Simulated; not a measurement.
Space group P-6m2 (No. 187). a = 3.181 Å, b = 3.181 Å, c = 16.951 Å, α = 90.00°, β = 90.00°, γ = 120.00°
```csv
atom,site,symmetry,x,y,z
W,1c,-6m2,0.3333,0.6667,0.0000
S,2i,3m.,0.6667,0.3333,0.9080
```

Equation of state of this WS₂ structure (not necessarily the ground state), with shape and atoms relaxed at each volume where symmetry leaves them free. Level of theory: DFT r2SCAN, scalar-relativistic, plane waves, PAW.

Settings: cutoff 500 eV, Γ-centred mesh 12×12×2 on the computed 3-atom cell, Gaussian smearing of 0.02 eV; no spin polarisation.

```
V (Å³/atom) E − E(largest V) (meV/atom) P (GPa) gap on mesh (eV)
     46.546                         0.01    -0.05              1.88
     48.031                         0.02    -0.04              1.87
     49.517                         0.00     0.00              1.90
     51.002                         0.00     0.00              1.90
     52.488                         0.00    -0.04              1.89
```

Question: Fit a third-order Birch–Murnaghan equation to E(V).

Answer: V0 = 51.18 Å³/atom, B0 = 0 GPa, B0' = -21.1. B0' is unusual or poorly fixed by this range.

Spin-orbit coupling is left out, which matters for the bands of heavy elements. The cell holds layers, and where no dispersion correction was added their binding is poorly described.

This form isn't the usual stable structure of the compound.

Wall-clock times with 3 atoms in the input, where recorded: r2SCAN cell relaxation, 88 s; r2SCAN fixed-volume relaxation (4 runs), 78 s to 1.9 min each. They ran on one thread of Intel Xeon Platinum 8259CL (Skylake/Cascade Lake). This isn't a like-for-like benchmark. The hosts were shared with other jobs. The program was a development build.
